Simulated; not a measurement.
# How far is PAW off for YTe?

```
CELL_PARAMETERS angstrom
0.00000 3.08034 3.08034
3.08034 0.00000 3.08034
3.08034 3.08034 0.00000
ATOMIC_POSITIONS crystal
Y 0.00000 0.00000 0.00000
Te 0.50000 0.50000 0.50000
```

Atom numbers follow the list: Y1, Te2.

The cell is the one relaxed in the Materials Project (mp-1708), not relaxed further here; entries there can be hypothetical.

Spin polarisation is left out, and whether a magnetic state lies lower isn't shown here.

Spin–orbit coupling is left out, though it moves levels of the heavy atoms by tenths of an eV or more.

All numbers are computed: DFT, LDA, PAW with the program's default frozen-core files, scalar-relativistic; DFT, LDA, all-electron LAPW, scalar-relativistic.

For PAW: a Γ-centred 9×9×9 k mesh, Fermi–Dirac smearing of 0.08 eV, cutoff 420 eV, no spin polarisation; the PAW files were made with PBE, and the program remakes their frozen cores for this functional. LAPW targets a basis error of 1 meV/atom. The runs share mesh, smearing and spin set-up. Plane-wave (PAW) pressures include the program's estimate of the Pulay term.

Stress and pressure are positive in compression.

Levels count from the Fermi level.

PAW results:

```tsv
quantity	PAW
pressure (GPa)	-4.15
highest filled level at Γ (eV)	-0.253
lowest empty level at Γ (eV)	0.322
highest filled level at K (eV)	-0.475
lowest empty level at K (eV)	1.950
```

What does all-electron LAPW give for the same quantities?


```csv
quantity,LAPW
pressure (GPa),-4.13
highest filled level at Γ (eV),-0.253
lowest empty level at Γ (eV),0.322
highest filled level at K (eV),-0.475
lowest empty level at K (eV),1.950
```

Of two timed runs behind this (inputs of 2 atoms), the shorter took 3.5 s of wall time and the longer 8.8 s, on one thread (processor not recorded). The program was a development build.
